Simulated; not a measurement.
# What a change of settings does to a run on Sr

The geometry is COD entry 1540836, unchecked; take it as a test cell. The listed cell was then made from it by scaling, straining or moving an atom.

First run: DFT, PBE, PAW with the program's default frozen-core files, scalar-relativistic.

Command: `dft run input.yaml --threads 1 --pin off --max-ram 2048MiB --backend cpu --events-out ev --progress --plain --runs-dir out` The run took 30 s on 1 thread of Arm Neoverse V1 (shared host), peak memory 0.4 GiB.

```yaml
crystal:
  lattice:
    - [4.31, 0.0, 0.0]
    - [-2.155, 3.7325694903, 0.0]
    - [0.0, 0.0, 7.05]
  atoms:
    - { symbol: Sr, position: [0.2921278633, 0.5712051867, 0.25963496] }
    - { symbol: Sr, position: [0.6127858667, 0.3221728833, 0.78674266] }
kpoints:
  mp_grid: { grid: [6, 6, 3] }
scf:
  occupations: { method: fermi_dirac, width: 0.05 }
hamiltonian:
  xc: pbe
  pseudopotentials: { kind: paw }
output:
  forces: true
  stress: true
  efg: { contact_densities: true }
relax:
  f_tol: 0.01
  max_steps: 80
  cell: {}
```

Result: converged; relaxed volume 55.619 Å³/atom; 34 SCF iterations in all.

The input is then changed:

```diff
@@ -8,5 +8,5 @@
     - { symbol: Sr, position: [0.6127858667, 0.3221728833, 0.78674266] }
 kpoints:
-  mp_grid: { grid: [6, 6, 3] }
+  mp_grid: { grid: [4, 4, 2] }
 scf:
   occupations: { method: fermi_dirac, width: 0.05 }
```

Task: What does the second run give?

Result: It converged; energy at zero smearing -34.2 meV/atom from the first run; relaxed volume 56.163 Å³/atom; 32 SCF iterations in all.
